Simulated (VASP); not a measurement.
Wanted: the native input for a VASP 6.6.1 run.

* Task: relaxation of cell and atoms
* Functional: LDA
* Potentials or basis: VASP PAW LDA potentials, release 64 (S, Ga_d)
* Cutoff: 600 eV
* k mesh: 12 × 12 × 1
* Occupations: gaussian, width 0.03 eV
* Spin: no spin polarisation
* Further INCAR settings: ALGO = Normal; EDIFF = 1e-07; IBRION = 2; EDIFFG = -0.005; NSW = 90; ISIF = 3

The structure of GaS lies in POSCAR:

```
GaS                                     
1.0
    3.5306258602     -0.0000000000      0.0000000000
   -1.7653129301      3.0576116837      0.0000000000
    0.0000000000      0.0000000000     22.6500000000
  S               Ga            
     2     2
Direct
     0.3333333300000021    0.6666666699999979    0.3990328227620148
     0.3333333300000021    0.6666666699999979    0.6009671772379851
     0.6666666699999979    0.3333333300000021    0.4467968224419648
     0.6666666699999979    0.3333333300000021    0.5532031775580352
```

One way to write it, as run:

INCAR

```
SYSTEM = GaS
  PREC = Accurate
  ENCUT = 600
  EDIFF = 1E-7
  ISMEAR = 0
  SIGMA = 0.03
  LREAL = .FALSE.
  LASPH = .TRUE.
  NELM = 80
  ALGO = Normal
  ISIF = 3
  LWAVE = .FALSE.
  LCHARG = .FALSE.
  GGA = CA
  IBRION = 2
  NSW = 90
  EDIFFG = -0.005
  LATTICE_CONSTRAINTS = .TRUE. .TRUE. .FALSE.
```

KPOINTS

```
regular mesh
0
G
  12 12 1
  0 0 0
```

Potentials or basis: VASP PAW LDA potentials, release 64 (S, Ga_d).

Run with:

```sh
$ cat potpaw_LDA.64/S/POTCAR potpaw_LDA.64/Ga_d/POTCAR > POTCAR
$ mpirun -np 1 vasp_std > vasp.out
```

It gave:

The band gap on the k mesh is 2.49 eV, indirect (least direct gap 2.92 eV).

Caveat: the relaxation stopped at its first step, so nothing moved.

It took 3 min on 1 thread of Intel(R) Xeon(R) Platinum 8259CL CPU @ 2.50GHz (Skylake/Cascade Lake), on a shared host, peak memory 0.36 GiB.
